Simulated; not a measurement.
# MnRh (Pm-3m) on spinors, without spin–orbit coupling

```yaml
crystal:
  lattice:
    - [3.04400, 0.00000, 0.00000]
    - [0.00000, 3.04400, 0.00000]
    - [0.00000, 0.00000, 6.08800]
  atoms:
    - { symbol: Mn, position: [0.00000, 0.00000, 0.00000] }
    - { symbol: Mn, position: [0.00000, 0.00000, 0.50000] }
    - { symbol: Rh, position: [0.50000, 0.50000, 0.25000] }
    - { symbol: Rh, position: [0.50000, 0.50000, 0.75000] }
```

Geometry: a structure as deposited in COD, repeated to hold the magnetic orders; nothing is relaxed.

Functional, mesh and filling: PBE, 12×12×6 k mesh, Fermi–Dirac smearing of 0.05 eV. PAW means the program on its default frozen-core files. Site moments are integrated in spheres about the atoms. Start moments (μB): Mn1 3.5, Mn2 3.5, Rh3 0.5, Rh4 0.5.

The runs use spinors without spin–orbit coupling. In the held states a penalty keeps the direction of every atom that starts with a moment, the untilted ones along z, with sizes free, and the energy is taken at the target. Energies count from the run that starts parallel.

```csv
state,ΔF PAW (meV/atom),"largest moment, PAW (μB)","size of M, PAW (μB/cell)",directions kept
parallel moments on spinors,0.0,3.47,?,yes
Mn2 tilted by 30° from z and held,?,3.48,7.90,yes
Mn2 tilted by 60° from z and held,+21.4,3.51,7.05,yes
Mn2 tilted by 90° from z and held,+39.8,3.53,5.67,yes
Mn2 tilted by 120° from z and held,+50.8,3.56,3.92,yes
start Mn1↑ Mn2↓ Rh3↑ Rh4↑ on spinors,+50.8,3.56,0.00,no
```

Question: Fill in "size of M, PAW (μB/cell)" for the row "parallel moments on spinors".

Answer: 8.19.

Question: Give the missing entry: row "Mn2 tilted by 30° from z and held", column "ΔF PAW (meV/atom)".

Answer: +5.9.

For the state «start Mn1↑ Mn2↓ Rh3↑ Rh4↑ on spinors», by PAW: Site moments (μB): Mn1 (0.00, 0.00, 3.56); Mn2 (0.00, 0.00, -3.56); Rh3 (0.00, 0.00, 0.00); Rh4 (0.00, 0.00, 0.00). Cell moment 0.00 μB.

The runs typed with the search for lower states off end where their start leads. These are results for the start and cell typed. The real compound can order otherwise, in a larger cell, or not at all, since semilocal functionals at zero temperature often overstate magnetism. Left out because it lost a held moment or its direction: PAW, Mn2 tilted by 150° from z and held.

Cost: 6 timed runs behind this (inputs of 4 atoms) took 1.7 to 3.3 min of wall time each (median 2.6 min), on 2 threads of Arm Neoverse V1. Launch command: `dft run input.yaml --threads 2 --pin off --max-ram 6144MiB --backend cpu --events-out ev --progress --plain --runs-dir out`. The hosts were shared with other jobs. The program was a development build.
